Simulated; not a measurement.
This input for Li2Se was spoiled on purpose:

```yaml
crystal:
  lattice:
    - [0.0, 3.0031987222, 3.0031987222]
    - [3.0031987222, 0.0, 3.0031987222]
    - [3.0031987222, 3.0031987222, 0.0]
  atoms:
    - { symbol: Li, position: [0.25, 0.25, 0.25] }
    - { symbol: Li, position: [0.75, 0.75, 0.75] }
    - { symbol: Se, position: [0.0, 0.0, 0.0] }
basis:
  ecutwfc: 420
  ecutrho_ratio: 1
kpoints:
  mp_grid: { grid: [10, 10, 10] }
hamiltonian:
  xc: pbe
scf:
  occupations: { method: gaussian, width: 0.05 }
  max_iter: 75
output:
  forces: true
  stress: true
```

Launched as:
```sh
dft run input.yaml --threads 4 --pin off --max-ram 7168MiB --backend cpu --events-out ev --progress --plain --runs-dir out
```

What the program printed:

```
Warning: basis.ecutrho_ratio = 1 (ecutrho = 420 eV) is below the records' recommended 1680 eV
```

```
SCF iter   1: F=—  HF=-5883.165960 eV  |F-HF|=—  |Δ(HF+E_count)|=         —  Δρ=4.54e-4  dr2=5.25e-5
SCF iter   2: F=—  HF=-5883.166171 eV  |F-HF|=—  |Δ(HF+E_count)|=   2.11e-4  Δρ=3.90e-4  dr2=1.01e-4
SCF iter   3: F=—  HF=-5883.166153 eV  |F-HF|=—  |Δ(HF+E_count)|=   1.78e-5  Δρ=1.03e-4  dr2=7.52e-6
SCF iter   4: F=—  HF=-5883.166156 eV  |F-HF|=—  |Δ(HF+E_count)|=   2.29e-6  Δρ=5.03e-5  dr2=2.10e-6
SCF iter   5: F=—  HF=-5883.166156 eV  |F-HF|=—  |Δ(HF+E_count)|=   1.99e-7  Δρ=1.17e-5  dr2=1.23e-7
SCF iter   6: F=-5883.166156 eV  HF=-5883.166156 eV  |F-HF|=5.98e-9  |Δ(HF+E_count)|=   4.49e-8  Δρ=2.48e-6  dr2=5.30e-9
```

```
SCF 1 converged in 6 iterations: F = -5883.166156 eV  dr2 = 5.30e-9
SCF converged after 6 iterations
Free energy (F): -5883.166156 eV
E sigma→0 (E₀):  -5883.166156 eV
Fermi energy:    4.905256 eV
--- Forces (eV/Å), atoms counted from 1 ---
  atom   1  Li     0.00000000     0.00000000     0.00000000
  atom   2  Li     0.00000000     0.00000000     0.00000000
  atom   3  Se     0.00000000     0.00000000     0.00000000
--- Stress (GPa, compression-positive) ---
       10.417037       0.000000       0.000000
        0.000000      10.417037       0.000000
        0.000000       0.000000      10.417037
  P = ⅓ Tr σ = 10.4170 GPa (104.170 kbar)
settings of this run that can trade accuracy for cost: basis.ecutrho_ratio < 4. Do not mix this run's numbers with those of runs without the same settings; the input reference describes each key
```

Task: What is wrong with it?

Result: A density cutoff of only 1 times the waves' cutoff, where the density, a product of two waves, needs 4 times. Against the sound input: basis.ecutrho_ratio: 4 → 1 (the cap on iterations is only a precaution).

The run converged all the same; its pressure of 10 GPa shows the fault against the sound run's. Its energy lies -300 meV/atom from the sound one. It ran for 0.99 s on 4 threads of Arm Neoverse V1, with other jobs on the host, peak memory 0.34 GiB. The run before the change (PBE, 420 eV, 10×10×10 mesh) gave:

| run | P (GPa) | gap on the mesh (eV) | cell moment (μB) | largest force component (eV/Å) |
| --- | --- | --- | --- | --- |
| sound | 0.0 | 2.98 | – | 0.000 |
| spoiled | 10.4 | 3.01 | – | 0.000 |

The chain of runs began from a cell as deposited in COD, expanded in volume.

Of that run: Semilocal functionals underestimate band gaps, commonly by a third or more.
